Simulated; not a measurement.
## BP (F-43m), random displacements

Computed with an electronic-structure code, DFT r2SCAN, scalar-relativistic, plane waves, PAW. Settings: plane waves to 500 eV, k-mesh 6×6×6 (Γ-centred), Gaussian smearing 0.05 eV. No spin polarisation. Energies are free energies at this smearing, counted from the undisturbed cell; pressure is positive in compression.

The undisturbed cell (relaxed at this level):

```
B P
1.0
     4.53653    0.00000    0.00000
     0.00000   -4.53653    0.00000
     0.00000    0.00000   -4.53653
B P
4 4
Cartesian
  0.0000 0.0000 0.0000
  2.2683 -2.2683 0.0000
  2.2683 0.0000 -2.2683
  0.0000 -2.2683 -2.2683
  3.4024 -3.4024 -3.4024
  1.1341 -1.1341 -3.4024
  1.1341 -3.4024 -1.1341
  3.4024 -1.1341 -1.1341
```

The atoms are displaced (Å, in the unstrained cell):

```tsv
atom	ux	uy	uz
B1	-0.030	-0.033	0.214
B2	0.251	-0.030	-0.098
B3	0.150	0.233	0.105
B4	-0.229	-0.100	0.227
P5	-0.038	-0.114	-0.311
P6	0.060	0.006	-0.134
P7	-0.092	-0.014	-0.043
P8	-0.072	0.051	0.041
```

The cell is not strained.

Question: What are the energy change, the stress and the forces?

Answer: ΔE = 651.3 meV/atom; stress (xx, yy, zz, yz, xz, xy; compression positive) (11.49, 14.42, 7.43, -3.59, -2.88, -11.36) GPa.
```
atom Fx (eV/Å) Fy Fz
  B1       3.88  -2.64  -5.47
  B2      -6.35   1.04  -0.15
  B3      -2.16  -2.01  -2.41
  B4       1.71   0.77  -3.96
  P5      -1.37   2.82   8.32
  P6       0.90  -1.73   4.09
  P7       1.01   0.29   1.31
  P8       2.38   1.46  -1.73
```

Cost: 1 run of about 0.96 core-minutes, on Arm Neoverse V2 (shared hosts).